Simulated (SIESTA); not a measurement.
PdRh under changes of volume

One of the cells (14.811 Å³/atom); the others are scaled copies at fixed shape and fractional positions:

```
Pd Rh
1.0
     1.37921    0.79629    4.49525
    -1.37921    0.79629    4.49525
     0.00000   -1.59258    4.49525
Pd Rh
1 1
Direct
  0.00000 0.00000 0.00000
  0.50000 0.50000 0.50000
```

The cell comes from a database or a generator and needn't be the stable form of this composition.

| Property | Result |
| --- | --- |
| Program | SIESTA 5.4.2 |
| Functional | LDA |
| Potentials or basis | PseudoDojo 0.4 standard (LDA files) |
| Basis | DZP (energy shift 0.003 Ry; two zetas on semicore shells) |
| Grid cutoff | 800 Ry |
| Energy shift | 0.003 Ry |
| k mesh | 11 × 11 × 11 |
| Occupations | fermi-dirac, width 0.05 eV |
| Spin | no spin polarisation |

| volume (Å³/atom) | energy over the lowest point (meV/atom) | pressure (GPa) |
| --- | --- | --- |
| 13.922 | 0.00 | -1.8 |
| 14.218 | 8.23 | -6.8 |
| 14.515 | ? | ? |
| 14.811 | 49.58 | -15.1 |
| 15.107 | 80.70 | -18.3 |
| 15.403 | 117.46 | -21.2 |
| 15.699 | 159.20 | -23.7 |

Q: What does the run at 14.515 Å³/atom give?

A: Energy over the lowest point 25.06 meV/atom; pressure -11.2 GPa.

Worked out: A Birch-Murnaghan fit of order 3 (a polynomial in V^(-2/3)) to the other rows has its minimum at 13.82 Å³/atom, just outside them, with B0 = V·E''(V) = 263 GPa and B' = 5.4 at fixed shape and positions, which overstates the stiffness. It gives 25.15 meV/atom at 14.515 Å³/atom, against the run's 25.06, and -dE/dV = -11.3 GPa, against -11.2.

Energies are extrapolated to zero smearing.

Caveats: the basis of atomic orbitals isn't converged, which shifts pressures, moduli and gaps.

Timing: 6 of the runs behind this (LDA single point; inputs of 2 atoms) took 4 to 4.7 min of wall time each (median 4.3 min), on one thread of Arm Neoverse V1. Launch command of the longest: `siesta < PdRh.fdf > PdRh.out 2>&1`. The hosts were shared, so the times are rough.
